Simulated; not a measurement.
# CrN (P1): convergence with k mesh

Aim: find how far k mesh must go before the results for CrN settle, at r2SCAN. This setting moves, with any that are tied to it; all else stays.

All numbers are computed with an electronic-structure code; they aren't measurements. Logs are shortened: lines on timing, memory, paths and dates and some standing lists are left out, and cuts for length are marked.

## Step 1: The cell of the first run

The typed cell holds 2 atoms: a = 2.672 Å, b = 2.672 Å, c = 2.579 Å, α = 90.00°, β = 90.00°, γ = 120.00°.

The cell comes from a database or a generator and needn't be the stable form of this composition.

The cell isn't the ideal one: atoms moved at random, drawn with an rms of 0.05 Å.

## Step 2: With k mesh 4 × 4 × 3

The input, input.yaml:

```yaml
crystal:
  lattice:
    - [2.6717856673, 0.0, 0.0]
    - [-1.3358928337, 2.3138342614, 0.0]
    - [0.0, 0.0, 2.57894308]
  atoms:
    - { symbol: Cr, position: [0.67117, 0.334628, 0.500601], spin: 3.0 }
    - { symbol: "N", position: [0.331342, 0.686713, 0.013401] }
hamiltonian:
  xc: r2scan
  pseudopotentials: { kind: paw, level: accurate }
magnetization:
  spin_polarized: true
kpoints:
  mp_grid: { grid: [4, 4, 3] }
scf:
  occupations: { method: methfessel_paxton, width: 0.1 }
output:
  forces: true
  stress: true
  eigenvalues: true
```

Potentials or basis: built-in PAW earlier set.

Started as:

```bash
$ dft run input.yaml --threads 2 --pin off --max-ram 5632MiB --backend cpu --events-out ev --progress --plain --runs-dir out
```

It took 26 s on 2 threads of Arm Neoverse V2, shared host; peak memory 0.47 GiB.

What came out:

```yaml
Free_energy: -3768.5988 eV
Pressure: -0.9 GPa
Largest_force: 1.053 eV/Å
Band_gap_on_the_k_mesh: none (metal or under the smearing width)
Net_moment: 0.09 μB per cell
Absolute_moment: 0.15 μB per cell
Site_moments: Cr +0.11; N -0.03 μB
```

## Step 3: With k mesh 4 × 4 × 4

input.yaml, as its differences from that of step 2:

```diff
@@ -14,3 +14,3 @@
 kpoints:
-  mp_grid: { grid: [4, 4, 3] }
+  mp_grid: { grid: [4, 4, 4] }
 scf:
```

Potentials or basis: built-in PAW earlier set.

Started as:

```bash
$ dft run input.yaml --threads 2 --pin off --max-ram 5632MiB --backend cpu --events-out ev --progress --plain --runs-dir out
```

It took 16 s on 2 threads of Arm Neoverse V2, shared host; peak memory 0.49 GiB.

Results:

```yaml
Free_energy: -3768.6462 eV
Pressure: -1.9 GPa
Largest_force: 1.034 eV/Å
Band_gap_on_the_k_mesh: none (metal or under the smearing width)
Net_moment: 0.10 μB per cell
Absolute_moment: 0.16 μB per cell
Site_moments: Cr +0.11; N -0.03 μB
```

## Step 4: With k mesh 5 × 5 × 5

input.yaml, as its differences from that of step 3:

```diff
@@ -14,3 +14,3 @@
 kpoints:
-  mp_grid: { grid: [4, 4, 4] }
+  mp_grid: { grid: [5, 5, 5] }
 scf:
```

Started as:

```bash
$ dft run input.yaml --threads 2 --pin off --max-ram 5632MiB --backend cpu --events-out ev --progress --plain --runs-dir out
```

Wall time 81 s (2 threads of Arm Neoverse V2, shared host); peak memory 0.65 GiB.

What came out:

| Item | Value |
| --- | --- |
| Free energy | -3768.6328 eV |
| Pressure | -1.7 GPa |
| Largest force | 1.020 eV/Å |
| Band gap on the k mesh | none (metal or under the smearing width) |
| Net moment | 0.00 μB per cell |
| Absolute moment | 0.00 μB per cell |

## Step 5: With k mesh 7 × 7 × 6

input.yaml, as its differences from that of step 4:

```diff
@@ -14,3 +14,3 @@
 kpoints:
-  mp_grid: { grid: [5, 5, 5] }
+  mp_grid: { grid: [7, 7, 6] }
 scf:
```

Started as:

```bash
$ dft run input.yaml --threads 2 --pin off --max-ram 5632MiB --backend cpu --events-out ev --progress --plain --runs-dir out
```

Run time: 70 s. Hardware: 2 threads of Arm Neoverse V2, shared host; peak memory 0.7 GiB.

Results:

```
Free energy            : -3768.6079 eV
Pressure               : -1.0 GPa
Largest force          : 0.923 eV/Å
Band gap on the k mesh : none (metal or under the smearing width)
Net moment             : 0.18 μB per cell
Absolute moment        : 0.25 μB per cell
Site moments           : Cr +0.18; N -0.03 μB
```

## Step 6: With k mesh 8 × 8 × 7

input.yaml, as its differences from that of step 5:

```diff
@@ -14,3 +14,3 @@
 kpoints:
-  mp_grid: { grid: [7, 7, 6] }
+  mp_grid: { grid: [8, 8, 7] }
 scf:
```

Potentials or basis: built-in PAW earlier set.

Started as:

```bash
$ dft run input.yaml --threads 2 --pin off --max-ram 5632MiB --backend cpu --events-out ev --progress --plain --runs-dir out
```

Run time: 3.3 min. Hardware: 2 threads of Arm Neoverse V2, shared host; peak memory 1.3 GiB.

It converged, with:

```
Free energy            : -3768.6000 eV
Pressure               : -0.9 GPa
Largest force          : 0.934 eV/Å
Band gap on the k mesh : none (metal or under the smearing width)
Net moment             : 0.16 μB per cell
Absolute moment        : 0.23 μB per cell
Site moments           : Cr +0.17; N -0.03 μB
```

## Step 7: With k mesh 10 × 10 × 9

input.yaml, as its differences from that of step 6:

```diff
@@ -14,3 +14,3 @@
 kpoints:
-  mp_grid: { grid: [8, 8, 7] }
+  mp_grid: { grid: [10, 10, 9] }
 scf:
```

Potentials or basis: built-in PAW earlier set.

Started as:

```bash
$ dft run input.yaml --threads 2 --pin off --max-ram 5632MiB --backend cpu --events-out ev --progress --plain --runs-dir out
```

What it wrote:

```text
Warning: RAYON_NUM_THREADS=2 ignored (pool sized by the plan → 2); use --threads N
Engine: dft, aarch64-unknown-linux-gnu
Pseudopotentials: kind: paw, level: accurate
Pseudopotential: Cr, paw, valence charge 14, recommended cutoff 1070 eV (high), Cr.paw
Pseudopotential: N, paw, valence charge 5, recommended cutoff 900 eV (normal), N.paw#accurate
Functional definition: r2SCAN
  parameter k0 = 0.174
  parameter k1 = 0.065
  parameter a1 = 4.9479
  exchange = r2scan_x(k0 = k0, k1 = k1, a1 = a1)
  correlation = r2scan_c
Crystal: 2 atoms, lattice volume = 15.943 Å³
Basis set: ecut = 1070 eV, 1255 PW (Γ), exchange–correlation on 120×120×120 points (64 copies of the dense FFT grid, shifted against one another)
Bands: 15, of which v1, the nominal top of the filled ones, is band 10 counted from 1 (9 counted from 0)
Symmetry: 1 space group operations
Space group: P1 (ITA 1), of the structure as read, at distance tolerance 2.5e-5 Å
Magnetic group: BNS 1.1 (UNI 1), of the structure as read, at distance tolerance 2.5e-5 Å
k-points: 452 of 900 (time reversal used)
Non-local potential: Cr, projectors of the file, l = 0: 3, l = 1: 2, l = 2: 3, l = 3: 1
Non-local potential: N, projectors of the file, l = 0: 2, l = 1: 2, l = 2: 2, l = 3: 1, l = 4: 1
PAW form: soft (Blöchl's): semilocal exchange-correlation on the pseudo side does not see the compensation charge
PAW frozen core: Cr, regenerated for the run's functional (the file was generated under x = pbe(κ = 0.804, μ = 0.2195149727645171), c = pbe(β = 0.06672455060314922))
PAW frozen core: N, as the file was generated: its core relaxes under this functional
PAW one-centre angular grid: Cr, 590 points (default); XC on 160 Gauss nodes
PAW one-centre angular grid: N, 302 points (default); XC on 160 Gauss nodes
Initial density: superposition of atomic densities (chi_scale 0.1, normalization cell, long waves kept (reshape's long-wave potential 0.00 eV rms))
Starting moments: Σ|m| = 3 μB on 1 of 2 sites
Initial wavefunctions: pseudopotential atomic-orbital guess
Functional: x = r2scan, c = r2scan; τ floored in thin density (d = 2e-4 eV/Å³)
SCF iter   1: F=—  HF=-3767.596052 eV  |F-HF|=—  |Δ(HF+E_count)|=         —  Δρ=1.05e-1 (↑1.05e-1 ↓7.03e-2)  dr2=3.21e0  dr2_τ=4.95e-1  dr2_m=4.52e-1  M=1.796 μB ∫|m|=2.106 μB  β_m=0.75  ethr=3.10e-3  ⟨swp⟩=4.4  Hψ=61136  notcnv=0
Mixer restart at iter 1: flushing history
preconditioner: auto → none  [metal: Δε(μ)=0.001 eV  Ē_g=13.560 eV  σ=0.100 eV  W_gap=0.00  n_scr=8 (ndim 8)  ℏωp=30.8 eV  f_vac=0.000  D(μ)=2.99/eV (n_scr^D=58)  sad-step TF]
SCF iter   2: F=—  HF=-3768.046237 eV  |F-HF|=—  |Δ(HF+E_count)|=   4.50e-1  Δρ=6.89e-2 (↑6.89e-2 ↓4.07e-2)  dr2=9.46e-1  dr2_τ=7.97e-2  dr2_m=2.46e-1  M=1.297 μB ∫|m|=1.745 μB  β_m=0.82  ethr=3.10e-3  ⟨swp⟩=3.0  Hψ=30503  notcnv=0  defer=850  κ⁻¹=1.0e0(r=1)
SCF iter   3: F=—  HF=-3768.355918 eV  |F-HF|=—  |Δ(HF+E_count)|=   3.10e-1  Δρ=2.42e-2 (↑2.08e-2 ↓2.42e-2)  dr2=7.44e-2  dr2_τ=2.58e-2  dr2_m=2.19e-2  M=0.984 μB ∫|m|=1.501 μB  β_m=1.00  ethr=3.10e-3  ⟨swp⟩=2.9  Hψ=28622  notcnv=0  defer=890  κ⁻¹=1.8e-1(r=2)
SCF iter   4: F=—  HF=-3769.053793 eV  |F-HF|=—  |Δ(HF+E_count)|=         —  Δρ=7.32e-2 (↑7.05e-2 ↓7.32e-2)  dr2=3.65e-2  dr2_τ=2.50e-1  dr2_m=7.31e-1  M=0.345 μB ∫|m|=0.619 μB  β_m=1.00  ethr=3.92e-4  ⟨swp⟩=2.1  Hψ=23220  notcnv=0  defer=911
Mixer restart at iter 4: flushing history
SCF iter   5: F=—  HF=-3768.607091 eV  |F-HF|=—  |Δ(HF+E_count)|=   4.47e-1  Δρ=1.35e-2 (↑1.35e-2 ↓8.64e-3)  dr2=7.28e-2  dr2_τ=6.60e-3  dr2_m=1.94e-3  M=0.404 μB ∫|m|=0.593 μB  β_m=1.00  ethr=2.63e-4  ⟨swp⟩=2.9  Hψ=27537  notcnv=0  defer=1009
SCF iter   6: F=—  HF=-3768.606473 eV  |F-HF|=—  |Δ(HF+E_count)|=   6.18e-4  Δρ=3.12e-3 (↑3.12e-3 ↓1.84e-3)  dr2=1.55e-3  dr2_τ=2.70e-3  dr2_m=2.03e-4  M=0.411 μB ∫|m|=0.583 μB  β_m=1.00  ethr=2.63e-4  ⟨swp⟩=2.5  Hψ=25374  notcnv=0  defer=985  κ⁻¹=1.0e0(r=1)
[... 25 lines left out ...]
Initial wavefunctions: those read from a saved state, or passed on in memory by an earlier step or the calling program
iter 1 solved again at ethr=1.90e-9 eV; its pass at ethr=3.10e-3 eV (dr2=3.60e-7 eV) is discarded
SCF iter   1: F=—  HF=-3768.604715 eV  |F-HF|=—  |Δ(HF+E_count)|=         —  Δρ=2.22e-4 (↑2.11e-4 ↓2.22e-4)  dr2=3.60e-7  dr2_τ=2.18e-6  dr2_m=6.52e-6  M=0.316 μB ∫|m|=0.455 μB  β_m=1.20  ethr=1.90e-9  ⟨swp⟩=1.0  Hψ=66753  notcnv=0
preconditioner: auto → none  [metal: Δε(μ)=0.004 eV  Ē_g=12.847 eV  σ=0.067 eV  W_gap=0.03  n_scr=8 (ndim 8)  ℏωp=30.8 eV  f_vac=0.000  D(μ)=1.31/eV (n_scr^D=20)]
iter 2 did not close the SCF: its close was put off for a magnetic moment that had not settled (scf_convergence_deferred on its scf_iter line)
SCF iter   2: F=-3768.604720 eV  HF=-3768.604718 eV  |F-HF|=2.29e-6  |Δ(HF+E_count)|=   2.55e-6  Δρ=9.83e-5 (↑9.83e-5 ↓9.30e-5)  dr2=1.70e-7  dr2_τ=7.59e-7  dr2_m=1.11e-6  M=0.317 μB ∫|m|=0.456 μB  β_m=1.20  ethr=1.90e-9  ⟨swp⟩=3.0  Hψ=33922  notcnv=0  κ⁻¹=1.0e0(r=1)
SCF iter   3: F=-3768.604722 eV  HF=-3768.604719 eV  |F-HF|=2.25e-6  |Δ(HF+E_count)|=   1.59e-6  Δρ=5.93e-5 (↑4.53e-5 ↓5.93e-5)  dr2=1.26e-7  dr2_τ=1.16e-7  dr2_m=2.60e-7  M=0.318 μB ∫|m|=0.457 μB  ethr=8.92e-10  ⟨swp⟩=1.5  Hψ=39891  notcnv=0
SCF 2 converged in 3 iterations: F = -3768.604722 eV  dr2 = 1.26e-7
iter 1 solved again at ethr=6.62e-10 eV; its pass at ethr=5.26e-6 eV (dr2=1.26e-7 eV) is discarded
SCF iter   1: F=—  HF=-3768.604719 eV  |F-HF|=—  |Δ(HF+E_count)|=         —  Δρ=5.93e-5 (↑4.53e-5 ↓5.93e-5)  dr2=1.26e-7  dr2_τ=1.16e-7  dr2_m=2.60e-7  M=0.318 μB ∫|m|=0.457 μB  ethr=6.62e-10  ⟨swp⟩=1.0  Hψ=83929  notcnv=0
preconditioner: auto → none  [metal: Δε(μ)=0.004 eV  Ē_g=12.846 eV  σ=0.067 eV  W_gap=0.03  n_scr=8 (ndim 8)  ℏωp=30.8 eV  f_vac=0.000  D(μ)=1.33/eV (n_scr^D=20)]
SCF iter   2: F=—  HF=-3768.599534 eV  |F-HF|=—  |Δ(HF+E_count)|=   5.19e-3  Δρ=4.99e-3 (↑4.99e-3 ↓3.60e-3)  dr2=8.07e-4  dr2_τ=7.68e-4  dr2_m=2.25e-3  M=0.669 μB ∫|m|=0.908 μB  ethr=5.26e-6  ⟨swp⟩=1.0  Hψ=74389  notcnv=0
SCF iter   3: F=—  HF=-3768.604039 eV  |F-HF|=—  |Δ(HF+E_count)|=   4.50e-3  Δρ=1.03e-3 (↑1.03e-3 ↓4.94e-4)  dr2=7.31e-5  dr2_τ=2.99e-5  dr2_m=7.75e-5  M=0.476 μB ∫|m|=0.662 μB  ethr=5.26e-6  ⟨swp⟩=1.0  Hψ=41496  notcnv=0
an SCF along what the orbitals of the run's state read of its open shells (or to have them read: on a GPU, or by another smearing), with the run's symmetry operations kept, reached no lower state that the run goes on to. This is no proof of a minimum
this state was not tested for a lower state beside it, because cold or Methfessel-Paxton smearing, or corrected tetrahedra, fill the levels in a way that the test cannot read (fill_not_monotonic; see scf.lower_state_search)
SCF converged after 24 iterations
Magnetization: 0.3131 μB (9.6565 up, 9.3435 down)
Absolute magnetization: 0.4526 μB (∫|ρ↑−ρ↓|, with the PAW one-centre terms)
Spin contamination: 0.0094 ħ² per cell (⟨S²⟩ above its minimum at these occupations)
Per-site moments (μB) at R_I (Å): [(0.33177912500429985, 0.8070672780995963), (-0.0628182286618446, 0.8070672780995963)]
Free energy (F): -3768.603384 eV
Harris-Foulkes:  -3768.603384 eV  (|F-HF|=8.93e-9)
Internal energy: -3768.602993 eV  (E = F + TS)
E sigma→0 (E₀):  -3768.603286 eV
Entropy (-TS):   -0.000392 eV (-0.196 meV/atom)
Fermi energy:    19.717789 eV
--- Per-component energies (eV) ---
  E_band       = -130.557492
  E_kinetic    = 872.897960
  E_local      = -2116.989806  (includes V_loc(G=0)·N_el)
  E_nonlocal   = 543.444917
  E_hartree    = 554.722918
  E_xc         = -278.323699
  E_vxc        = -408.362597  (∫ρ·V_xc dr)
  E_paw        = -1253.443102  (= ΣΔE_a, less E_core_relax)
  E_vpaw       = -160.243287  (= ΣTr[D̂ρ^β], less what the cores' own moments, if any, meet on the grid)
  E_core_relax = -0.009124  (the energy of the cores' relaxation)
  E_aug_tail   = 0.000020  (compensation charges beyond the density's cutoff)
  E_vtau       = 29.249395  (kinetic-family band-sum trace: ∫τ·v_τ [+ j·A + Jᵃ·Aᵃ] dr)
  E_ewald      = -2090.621307
  E_core_change = -0.281770  (= ΣΔE_core)
  E_smearing   = -0.000392  (= −TS)
  E_closure    = -0.000000  (closes the sum)
  Σ components = -3768.603384   (vs F -3768.603384, Δ=0.00e0)
--- Forces (eV/Å), atoms counted from 1 ---
  atom   1  Cr    -0.56186198     0.59625109     0.40824423
  atom   2  N      0.56185793    -0.59625087    -0.40824429
  max |Σ_I F_I| component: 4.05e-6 eV/Å
--- Stress (GPa, compression-positive) ---
       -0.717100       0.478265      -0.724818
        0.478259       0.097802       0.836042
       -0.724743       0.836031       0.118072
  P = ⅓ Tr σ = -0.1671 GPa (-1.671 kbar)
--- Band table (eV; the first three rows and the last of 904) ---
  k-point 0 ↑: bands = ["-56.2498", "-26.3499", "-26.0684", "-26.0532", "-0.1394", "14.6334", "14.7636", "15.3447", "16.9810", "19.5781", "19.6224", "21.7811", "22.2167", "26.0454", "35.9203"]
  k-point 1 ↑: bands = ["-56.2427", "-26.4115", "-26.0626", "-26.0479", "0.0881", "14.4541", "14.8013", "14.8540", "17.4719", "19.1392", "19.3028", "22.0423", "22.2023", "26.4275", "36.3034"]
  k-point 2 ↑: bands = ["-56.2247", "-26.5658", "-26.0479", "-26.0344", "0.7159", "12.7933", "15.0180", "15.1525", "18.3450", "18.4484", "18.6955", "21.9624", "22.2896", "27.3640", "36.2967"]
  k-point 451 ↓: bands = ["-55.5710", "-26.1787", "-25.9163", "-25.6325", "2.9734", "11.3438", "12.2136", "13.5107", "18.5973", "20.8326", "20.9276", "22.3542", "24.2154", "28.4633", "32.7115"]
```

Wall time 6.4 min (2 threads of Arm Neoverse V2, shared host); peak memory 2.2 GiB.

Results:

```
Free energy            : -3768.6034 eV
Pressure               : -0.2 GPa
Largest force          : 0.915 eV/Å
Band gap on the k mesh : none (metal or under the smearing width)
Net moment             : 0.31 μB per cell
Absolute moment        : 0.45 μB per cell
Site moments           : Cr +0.33; N -0.06 μB
```

## Step 8: With k mesh 13 × 13 × 12

input.yaml, as its differences from that of step 7:

```diff
@@ -14,3 +14,3 @@
 kpoints:
-  mp_grid: { grid: [10, 10, 9] }
+  mp_grid: { grid: [13, 13, 12] }
 scf:
```

Started as:

```bash
$ dft run input.yaml --threads 2 --pin off --max-ram 5632MiB --backend cpu --events-out ev --progress --plain --runs-dir out
```

Run time: 7.4 min. Hardware: 2 threads of Arm Neoverse V2, shared host.

The run was cut off at its time limit.

## Step 9: The series at a glance

```tsv
k mesh	energy less the tightest run, at zero smearing (meV/atom)	pressure (GPa)	largest force (eV/Å)	absolute moment (μB)	SCF cycles	CPU time (s)	peak memory (GiB)
4 × 4 × 3	2.22	-0.93	1.053	0.15	32	51	0.47
4 × 4 × 4	-21.50	-1.88	1.034	0.16	17	30	0.49
5 × 5 × 5	-14.83	-1.68	1.020	0.00	33	160	0.65
7 × 7 × 6	-2.36	-1.05	0.923	0.25	20	140	0.7
8 × 8 × 7	1.65	-0.94	0.934	0.23	30	390	1.3
10 × 10 × 9	0.00	-0.17	0.915	0.45	30	750	2.2
13 × 13 × 12	timed out after 440 s	-	-	-	-	-	-
```

Not settled before the last step: the energy (to 1 meV/atom), the pressure (to 0.1 GPa), the largest force (to 0.005 eV/Å), the absolute moment (to 0.02 μB). Meshes of other sizes hit other points, so gaps and Fermi surfaces needn't settle smoothly. The tightest run that finished is the yardstick and may itself not be fully converged.

Caveats: the magnetic or orbital state may not be the lowest; the PAW data sets come from PBE, with cores solved anew for the run's functional, which leaves a small shift of forces and pressure.
